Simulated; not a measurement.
Runs of the program on GaN. Symmetry: F-43m, No. 216, cubic system. The conventional cell has a = 4.507 Å, b = 4.507 Å, c = 4.507 Å, α = 90.00°, β = 90.00°, γ = 90.00°. Ga (site symmetry -43m) is surrounded by 4 N at 1.95 Å. Around N (site symmetry -43m) lie 4 Ga at 1.95 Å. The cell is a database's computed one.

```tsv
task	level	potentials or basis	k mesh	cutoff (eV)	share of exact exchange	screening of exact exchange	basis error allowed	mesh quality	gap on the mesh (eV)	pressure (GPa)
band structure	r2SCAN	all-electron LAPW, scalar-relativistic	10 × 10 × 10	422	-	-	0.001 eV/atom	not flagged	2.15	-1.1
single point	HSE(alpha, omega)	all-electron PAW datasets made for the crystal	5 × 5 × 5	490	0.25	0.15 1/A	-	coarse	(a)	(c)
single point	HSE(alpha, omega)	all-electron PAW datasets made for the crystal	5 × 5 × 5	490	0.25	0.1 1/A	-	coarse	3.32	-1.5
single point	HSE(alpha, omega)	all-electron PAW datasets made for the crystal	5 × 5 × 5	490	0.25	0.2 1/A	-	coarse	3.01	-1.2
single point	HSE(alpha, omega)	all-electron PAW datasets made for the crystal	5 × 5 × 5	490	0.25	0.3 1/A	-	coarse	2.78	(b)
```

Alike in all rows: no spin polarisation; cell as given; smearing fermi-dirac 0.05 eV.

Q: Fill in the values left out.

A: (a) 3.15; (b) -0.8; (c) -1.4.

Caveats: some runs use coarse meshes.

A k mesh can miss the band edges, and the runs leave out spin-orbit coupling on Ga.

The runs don't all hold the same shells in valence.

Wall times with 2 atoms in the input: r2SCAN band structure, 55 s on one thread of Intel Xeon at 2.5 GHz (Skylake/Cascade Lake); HSE(alpha single point (4 runs), 4 to 4.5 min each on one thread of AMD EPYC 7571. The times give a sense of scale, and aren't a controlled comparison. The hosts were shared, so the times are rough. The program was a development build.
